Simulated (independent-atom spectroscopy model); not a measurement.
CoNi₂S₄: neutron scattering length density

Material: CoNi₂S₄, density 4.892 g/cm³ (from a DFT-relaxed cell). Computed from tabulated neutron scattering lengths and cross sections; absorption goes as the wavelength, and magnetic scattering is left out.

Wavelength 6 Å.

| Property | Result |
| --- | --- |
| Scattering length density | 3.33 × 10⁻⁶ Å⁻² |
| Critical q | 0.0129 Å⁻¹ |
| Absorption coefficient | 1.56 cm⁻¹ |
| Incoherent coefficient | 0.147 cm⁻¹ |
| N × coherent cross section (no crystal structure) | 0.304 cm⁻¹ |
| 1/e length, absorption and incoherent | 5.86 mm |
| X-ray scattering length density at Cu Kα (rₑNΣf₁, Henke) | 38.1 × 10⁻⁶ Å⁻² |
